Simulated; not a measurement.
Bi₂MoO₆: Mo-95 nuclear quadrupole resonance

Cell: a computed structure from the Materials Project (it need not be an observed phase).

Space group Cmce (No. 64); a = 5.4466, b = 16.8993, c = 5.4640 Å.

```csv
site,Wyckoff,site symmetry,x,y,z
Bi,8f,m..,0.5000,0.3266,0.5247
Mo,4a,2/m..,0.0000,0.0000,0.0000
O7,8f,m..,0.5000,0.6097,0.0809
O9,8e,.2.,0.7500,0.7511,0.2500
O10,8e,.2.,0.7500,0.9798,0.2500
```

One atom of each set is listed; the run and its k-mesh use a cell of 18 atoms with edges of 8.88, 8.88, 5.46 Å.

The numbers come from a DFT calculation (PBE, plane waves and PAW, scalar-relativistic, 420 eV cutoff, Γ-centred 5×5×5 k-points, Fermi–Dirac smearing 0.02 eV).

Mo-95: I = 5/2, Q = -22.00 mb (year-2017 value). Static lattice, zero field.

Q: At which frequencies do the Mo-95 NQR lines lie?

A: For I = 5/2 and η = 0 the lines are 3|C_Q|/20 and twice that; η pulls their ratio below 2.

```
site  atoms  V_zz (10²¹ V/m²)  C_Q (MHz)     η  line frequencies (MHz)
  Mo      2            -13.27       7.06  0.17              1.09, 2.10
```

Q: And for 97Mo (I = 5/2, Q = 255.0 mb) on Mo?

A: C_Q scales with Q to -81.8 MHz, with lines at 12.7, 24.4 MHz.

The largest force is 0.6 eV/Å, so the atoms aren't at the calculated equilibrium and relaxing them would move these values. Without spin–orbit coupling (the program notes it for Mo) the gradients can shift by some per cent, and by up to a factor of two, as the program warns. With a gap of 0.3 eV on this mesh, the gradients can still move by some per cent as the k-mesh gets denser.

Time and hardware: the run behind this (18 atoms in its input) needed 71 s of wall time on one thread of Arm Neoverse V1. The command was `dft run input.yaml --threads 1 --pin off --max-ram 2560MiB --backend cpu --events-out ev --progress --plain --runs-dir out`. The host was shared, and the program was a development build.
